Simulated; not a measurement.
The system is LaP.

```
CELL_PARAMETERS angstrom
0.00000 3.01250 3.01250
3.01250 0.00000 3.01250
3.01250 3.01250 0.00000
ATOMIC_POSITIONS crystal
La 0.00000 0.00000 0.00000
P 0.50000 0.50000 0.50000
```

| Quantity | Value |
| --- | --- |
| Program | unnamed code |
| Task | relaxation of cell and atoms |
| Functional | LDA |
| Potentials or basis | built-in PAW |
| Cutoff | 420 eV (not typed: the program's choice for these potentials) |
| k mesh | 8 × 8 × 8 |
| Occupations | gaussian, width 0.01 eV |
| Spin | no spin polarisation |
| Hubbard terms | La f U = 8 eV |

At the start: volume 27.34 Å³/atom.

How do energy, volume and symmetry change on relaxing?

It ends after 4 steps and the volume is 26.52 Å³/atom (-3.0 %); space group Fm-3m (No. 225, to 0.05 Å).

The path:
```tsv
step	energy change (eV)	largest force (eV/Å)	volume (Å³)
1	0.0000	0.0000	54.68
2	-0.0124	0.0000	53.10
3	-0.0124	0.0000	53.04
4	-0.0122	0.0000	53.04
```

Final structure:
```
CELL_PARAMETERS angstrom
0.00000 2.98208 2.98208
2.98208 0.00000 2.98208
2.98208 2.98208 0.00000
ATOMIC_POSITIONS crystal
La 0.00000 0.00000 0.00000
P 0.50000 0.50000 0.50000
```

Caveat: the magnetic or orbital state may not be the lowest; the plane-wave basis is chosen anew once the cell has moved, so the energies of steps on either side of that aren't comparable; the PAW data sets come from PBE, with cores solved anew for the run's functional, which leaves a small shift of forces and pressure; the U is typed as a test and isn't derived for this compound.

Cost: the LDA+U cell relaxation behind this (2 atoms in its input) took 2.1 s of wall time on 2 threads of AMD EPYC 9R45 (Zen 5), with a peak memory of 0.38 GiB. Launch command: `dft run input.yaml --threads 2 --pin off --max-ram 5632MiB --backend cpu --events-out ev --progress --plain --runs-dir out`. The host was shared, and the program was a development build.
